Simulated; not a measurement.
Crystal: SnAu (Yuanjiangite).

```
CELL_PARAMETERS angstrom
4.31400 0.00000 0.00000
-2.15700 3.73603 0.00000
0.00000 0.00000 5.51200
ATOMIC_POSITIONS crystal
Au 0.00000 0.00000 0.50000
Au 0.00000 0.00000 0.00000
Sn 0.66667 0.33333 0.75000
Sn 0.33333 0.66667 0.25000
```

| Item | Value |
| --- | --- |
| Program | unnamed code |
| Task | relaxation of cell and atoms |
| Functional | BLYP |
| Potentials or basis | built-in PAW |
| Cutoff | 420 eV (not typed: the program's choice for these potentials) |
| k mesh | 7 × 7 × 5 |
| Occupations | fermi-dirac, width 0.05 eV |
| Spin | no spin polarisation |

At the start: volume 22.21 Å³/atom.

**Question.** Where does the relaxation end?

**Answer.** It ends after 5 steps and the volume is 26.09 Å³/atom (+17.5 %); space group P6_3/mmc (No. 194, to 0.05 Å).

The path:
| step | energy change (eV) | largest force (eV/Å) | volume (Å³) |
| --- | --- | --- | --- |
| 1 | 0.0000 | 0.0000 | 88.84 |
| 2 | -0.5442 | 0.0000 | 100.85 |
| 3 | -0.5638 | 0.0000 | 103.38 |
| 4 | -0.5652 | 0.0000 | 104.35 |
| 5 | -0.5693 | 0.0000 | 104.35 |

Final structure:
```cif
data_structure
_symmetry_space_group_name_H-M 'P 1'
_symmetry_Int_Tables_number 1
_cell_length_a 4.5430
_cell_length_b 4.5430
_cell_length_c 5.8382
_cell_angle_alpha 90.000
_cell_angle_beta 90.000
_cell_angle_gamma 120.000
_cell_volume 104.35
loop_
_atom_site_label
_atom_site_type_symbol
_atom_site_fract_x
_atom_site_fract_y
_atom_site_fract_z
_atom_site_occupancy
Au1 Au 0.00000 0.00000 0.50000 1
Au2 Au 0.00000 0.00000 0.00000 1
Sn1 Sn 0.66667 0.33333 0.75000 1
Sn2 Sn 0.33333 0.66667 0.25000 1
```

Caveat: the volume moved by over 15 %; the plane-wave basis is chosen anew once the cell has moved, so the energies of steps on either side of that aren't comparable; the volume moved by +17 % from the deposited cell, more than functionals usually miss; the PAW data sets come from PBE, with cores solved anew for the run's functional, which leaves a small shift of forces and pressure.

Timing: the BLYP cell relaxation behind this (4 atoms in its input) took 4.5 s on 2 threads of AMD EPYC 9R45 (Zen 5), with a peak memory of 0.51 GiB. Launch command: `dft run input.yaml --threads 2 --pin off --max-ram 5632MiB --backend cpu --events-out ev --progress --plain --runs-dir out`. The host was shared, so the time is rough. The program was a development build.
